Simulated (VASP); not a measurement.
Crystal: H4BrN.

```
H Br N
1.0
     4.00000    0.00000    0.00000
     0.00000    4.00000    0.00000
     0.00000    0.00000    4.00000
H Br N
4 1 1
Cartesian
  0.5920 0.5920 0.5920
  0.5920 3.4080 3.4080
  3.4080 3.4080 0.5920
  3.4080 0.5920 3.4080
  2.0000 2.0000 2.0000
  0.0000 0.0000 0.0000
```

| Property | Result |
| --- | --- |
| Program | VASP 6.6.1 |
| Task | relaxation of cell and atoms |
| Functional | PBE |
| Dispersion | D3(BJ) |
| Potentials or basis | VASP PAW PBE potentials, release 64 (H, Br, N) |
| Cutoff | 600 eV |
| k mesh | 6 × 6 × 6 |
| Occupations | gaussian, width 0.02 eV |
| Spin | no spin polarisation |

At the start: pressure 1.7 GPa; volume 10.67 Å³/atom.

Task: Where does the relaxation end?

Result: Over 10 steps the energy falls by 3.2 meV/atom and the volume is 10.52 Å³/atom (-1.3 %); space group P-43m (No. 215, to 0.05 Å).

The path:
| step | energy change (eV) | largest force (eV/Å) | pressure (GPa) | volume (Å³) |
| --- | --- | --- | --- | --- |
| 1 | 0.0000 | 0.5931 | 1.73 | 64.00 |
| 2 | 0.0079 | 0.6132 | -2.82 | 65.07 |
| 3 | -0.0174 | 0.0205 | -0.40 | 64.48 |
| 4 | -0.0174 | 0.0309 | -0.37 | 64.47 |
| 5 | -0.0180 | 0.0280 | -0.29 | 64.26 |
| 6 | -0.0191 | 0.0209 | -0.11 | 63.64 |
| 7 | -0.0189 | 0.0080 | 0.30 | 62.40 |
| 8 | -0.0194 | 0.0162 | 0.06 | 63.13 |
| 9 | -0.0193 | 0.0464 | -0.19 | 63.16 |
| 10 | -0.0195 | 0.0008 | -0.01 | 63.14 |

Final structure:
```cif
data_structure
_symmetry_space_group_name_H-M 'P 1'
_symmetry_Int_Tables_number 1
_cell_length_a 3.9819
_cell_length_b 3.9819
_cell_length_c 3.9819
_cell_angle_alpha 90.000
_cell_angle_beta 90.000
_cell_angle_gamma 90.000
_cell_volume 63.14
loop_
_atom_site_label
_atom_site_type_symbol
_atom_site_fract_x
_atom_site_fract_y
_atom_site_fract_z
_atom_site_occupancy
H1 H 0.15099 0.15099 0.15099 1
H2 H 0.15099 0.84901 0.84901 1
H3 H 0.84901 0.84901 0.15099 1
H4 H 0.84901 0.15099 0.84901 1
Br1 Br 0.50000 0.50000 0.50000 1
N1 N 0.00000 0.00000 0.00000 1
```

Timing: the PBE+D3(BJ) cell relaxation behind this (6 atoms in its input) took 71 s (wall time) on one MPI rank of Intel Xeon Platinum 8488C (Sapphire Rapids). The command was `mpirun -np 1 vasp_std > vasp.out`. The host was shared with other jobs, which can slow a run.
